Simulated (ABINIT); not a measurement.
Wanted: the native input for an ABINIT 10.8.3 (patched build) run.

| Item | Value |
| --- | --- |
| Task | single point |
| Functional | PBE |
| Potentials or basis | JTH PAW PBE v2.0 |
| Cutoff | 1088 eV |
| k mesh | 10 × 10 × 10 |
| Occupations | fermi-dirac, width 0.05 eV |
| Spin | collinear spin, ferromagnetic start |
| Starting moments | [5.0, 0.0, 0.0, 0.0] μB |
| Fine-grid cutoff | 1687.11 eV |

NaFeO2:

```
Fe Na O
1.0
     1.50900    0.87122    5.33705
    -1.50900    0.87122    5.33705
     0.00000   -1.74245    5.33705
Fe Na O
1 1 2
Direct
  0.50000 0.50000 0.50000
  0.00000 0.00000 0.00000
  0.23486 0.23486 0.23486
  0.76514 0.76514 0.76514
```

The cell is a database's computed one.

One way to write it, as run:

run.abi

```
pp_dirpath "./"
pseudos "Fe.GGA_PBE-JTH.xml, Na.GGA_PBE-JTH.xml, O.GGA_PBE-JTH.xml"

acell 3*1.0 Angstrom
rprim
     1.5090029946     0.8712232851     5.3370547170
    -1.5090029946     0.8712232851     5.3370547170
     0.0000000000    -1.7424465703     5.3370547170
ntypat 3
znucl 26 11 8
natom 4
typat 1 2 3 3
xred
     0.5000000000     0.5000000000     0.5000000000
     0.0000000000     0.0000000000     0.0000000000
     0.2348611600     0.2348611600     0.2348611600
     0.7651388400     0.7651388400     0.7651388400

ecut 1088.455450 eV
pawecutdg 62.0
pawxcdev 0

kptopt 1
ngkpt 10 10 10
nshiftk 1
shiftk 0.0 0.0 0.0

ixc 11

nband 24
occopt 3
tsmear 0.00183747

nsppol 2
spinat
     0.0000000000     0.0000000000     5.0000000000
     0.0000000000     0.0000000000     0.0000000000
     0.0000000000     0.0000000000     0.0000000000
     0.0000000000     0.0000000000     0.0000000000

nstep 100
tolvrs 1.0e-9

iomode 3
prtwf 0
prtden 0
prteig 0
prtebands 0
enunit 2
```

Potentials or basis: JTH PAW PBE v2.0.

Command:

```console
$ mpirun --bind-to none -np 4 abinit run.abi > log 2>&1
```

Results of the run:

| Property | Result |
| --- | --- |
| Pressure | -13.4 GPa |
| Largest force | 1.547 eV/Å |
| Band gap on the k mesh | none (metal or under the smearing width) |
| Net moment | 1.00 μB per cell |
| Site moments | Fe +0.99; Na -0.00; O -0.01 μB |
| Valence electrons inside the program's atomic spheres | Fe 14.23; Na 7.64; O 4.50 |

Caveat: the moment fell far below its start of 5 μB, so a state of higher moment may lie lower in energy; a cell with one magnetic atom can't hold antiferromagnetic order, which such compounds often take; semilocal functionals often make such compounds metallic where correlation or magnetic order opens a gap, which also shifts bond lengths; forces of over 1 eV/Å show positions far from the minimum, so gaps and moduli don't describe the material at rest.

Wall time 12 min on 4 MPI ranks on Arm Neoverse V2, with other jobs on the host, peak memory 2.2 GiB a rank.
